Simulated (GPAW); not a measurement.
A run of GPAW 26.7.0 is set up as follows.

File run.py:

```python
from ase import Atoms
from ase.calculators.mixing import SumCalculator
from ase.filters import FrechetCellFilter
from ase.io import write
from ase.optimize import BFGS
from ase.units import GPa
from dftd4.ase import DFTD4
from gpaw import GPAW, PW

atoms = Atoms(['N', 'N', 'B', 'B'],
              cell=[[2.49824, 0.0, 0.0],
                    [-1.24912, 2.1635393048, 0.0],
                    [0.0, 0.0, 6.6357]],
              scaled_positions=[[0.6666666667, 0.3333333333, 0.25],
                                [0.3333333333, 0.6666666667, 0.75],
                                [0.6666666667, 0.3333333333, 0.75],
                                [0.3333333333, 0.6666666667, 0.25]],
              pbc=True)

calc = GPAW(mode=PW(800),
            xc='MGGA_X_SCAN+MGGA_C_SCAN',
            kpts={'size': (9, 9, 3), 'gamma': True},
            occupations={'name': 'fermi-dirac', 'width': 0.05},
            nbands=18,
            convergence={'density': 1e-05, 'energy': 1e-05},
            maxiter=150,
            txt='gpaw.txt')
atoms.calc = SumCalculator([calc, DFTD4(method='scan')])
opt = BFGS(FrechetCellFilter(atoms, scalar_pressure=-1 * GPa), trajectory='relax.traj', logfile='-')
done = opt.run(fmax=0.05, steps=40)
calc.write('gs.gpw')
write('result.traj', atoms)
print('Converged:', done)
print('Cell:', atoms.cell.cellpar().round(4))
print('Volume:', round(atoms.get_volume(), 4))
print(atoms.get_scaled_positions().round(5))
```

Potentials or basis: GPAW PAW data sets (gpaw-data 1.2.1), pw.

The run is started by

```console
$ OMP_NUM_THREADS=1 python run.py
```

Problem. Predict the dispersion energy per atom.

Solution. -0.055 eV.

Problem. Estimate the band gap on the k mesh.

Solution. 4.94 eV, indirect (least direct gap 5.23 eV).

Forces on the atoms (eV/Å):
```
N    0.000  0.000 -0.007
N    0.000  0.000  0.007
B    0.000  0.000  0.003
B    0.000  0.000 -0.003
```

Caveat: the relaxation stopped at its first step, so nothing moved; the real-space grid changes only in steps as the cell moves; the PAW data sets were made with another functional, which shifts forces and pressure a little; an odd mesh through Γ misses points on the zone boundary, where band edges often lie. SCAN opens gaps a little over a GGA but as a rule still falls short of measured ones.

Run time: the SCAN+D4 cell relaxation behind this (4 atoms in its input) took 81 s (wall time) on one thread of Arm Neoverse V1. The host was shared with other jobs.
